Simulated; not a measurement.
The cell is KLaGeS4 (P2_1) from a database of computed structures; cell and atoms were relaxed with r2SCAN. The symmetry is P2_1 (No. 4, monoclinic); a = 6.720 Å, b = 6.783 Å, c = 8.722 Å, β = 107.2° in the conventional setting, 27.13 Å³ an atom. K is surrounded by 8 S at 3.26–3.67 Å; La is surrounded by 7 S at 2.91–3.11 Å; Ge is surrounded by 4 S at 2.18–2.23 Å; S is surrounded by 1 Ge at 2.22 Å and 2 La at 2.99–3.02 Å and 2 K at 3.38–3.41 Å; S is surrounded by 1 Ge at 2.18 Å and 1 La at 2.91 Å and 3 K at 3.26–3.67 Å; S is surrounded by 1 Ge at 2.21 Å and 2 La at 2.96–2.98 Å and 2 K at 3.32–3.55 Å; S is surrounded by 1 Ge at 2.23 Å and 2 La at 2.95–3.11 Å and 1 K at 3.30 Å.

```cif
data_structure
_symmetry_space_group_name_H-M 'P 1'
_symmetry_Int_Tables_number 1
_cell_length_a 6.7197
_cell_length_b 6.7829
_cell_length_c 8.7223
_cell_angle_alpha 90.000
_cell_angle_beta 107.163
_cell_angle_gamma 90.000
_cell_volume 379.85
loop_
_atom_site_label
_atom_site_type_symbol
_atom_site_fract_x
_atom_site_fract_y
_atom_site_fract_z
_atom_site_occupancy
K1 K 0.73199 0.48739 0.93462 1
K2 K 0.26801 0.98739 0.06538 1
La1 La 0.23157 0.00361 0.55420 1
La2 La 0.76843 0.50361 0.44580 1
Ge1 Ge 0.22038 0.47346 0.31588 1
Ge2 Ge 0.77962 0.97346 0.68412 1
S1 S 0.01539 0.73494 0.73048 1
S2 S 0.41755 0.47091 0.15668 1
S3 S 0.97726 0.24043 0.71522 1
S4 S 0.41169 0.42842 0.56927 1
S5 S 0.58245 0.97091 0.84332 1
S6 S 0.02274 0.74043 0.28478 1
S7 S 0.98461 0.23494 0.26952 1
S8 S 0.58831 0.92842 0.43073 1
```

3 runs of a PAW code on this cell differ in the functional (and in the settings that go with it). Levels are in eV from each run's valence top; v1 is the last filled band, c1 the first empty one.

Run A, mean stress +1.1 GPa (compression positive):
```
point     v5     v3     v1    c1    c2    c3
    Γ  -0.55  -0.41   0.00  2.52  2.74  3.04
    Z  -0.86  -0.62  -0.33  2.90  2.90  3.11
    D  -0.85  -0.65  -0.39  2.95  2.95  3.13
    B  -0.77  -0.34  -0.02  2.51  2.91  3.06
    A  -0.62  -0.37  -0.16  2.50  2.83  3.09
    E  -0.76  -0.61  -0.43  3.00  3.00  3.18
```

Run B, mean stress 0.0 GPa (compression positive):
```
point     v5     v3     v1    c1    c2    c3
    Γ  -0.56  -0.42   0.00  2.91  3.18  3.51
    Z  -0.89  -0.64  -0.34  3.33  3.33  3.62
    D  -0.88  -0.67  -0.40  3.39  3.39  3.65
    B  -0.79  -0.36  -0.02  2.90  3.37  3.56
    A  -0.63  -0.37  -0.16  2.88  3.26  3.59
    E  -0.78  -0.63  -0.45  3.47  3.47  3.69
```

Run C, mean stress -0.1 GPa (compression positive):
```
point     v5     v3     v1    c1    c2    c3
    Γ  -0.57  -0.45   0.00  4.29  4.63  4.98
    Z  -0.95  -0.68  -0.39  4.77  4.77  5.38
    D  -0.94  -0.71  -0.44  4.86  4.86  5.57
    B  -0.87  -0.37  -0.03  4.28  4.90  5.14
    A  -0.67  -0.40  -0.20  4.22  4.68  5.10
    E  -0.85  -0.69  -0.51  5.10  5.10  5.32
```

Q: Match the runs to PBE, r2SCAN, PBE0.

A: A is PBE, B is r2SCAN, C is PBE0. In order of the gap: PBE 2.46, r2SCAN 2.84, PBE0 4.18 eV.

No spin polarisation and no zero-point or thermal motion.

The runs are scalar-relativistic, without spin-orbit coupling.

The program warns that its thresholds are loose for a hybrid's stress.

The meshes of the hybrids are coarse, so their gaps aren't converged to the digits shown.

Wall-clock times with 14 atoms in the input: r2SCAN single point, 10 s; PBE band structure, 38 s; PBE relaxation, 42 s; r2SCAN relaxation, 1.8 min; PBE0 single point, 2 min. They ran on one NVIDIA H100 GPU, with 2 threads of AMD EPYC 7R13 (Zen 3). Each time covers all that its run computed. The hosts were shared with other jobs. The program was a development build.
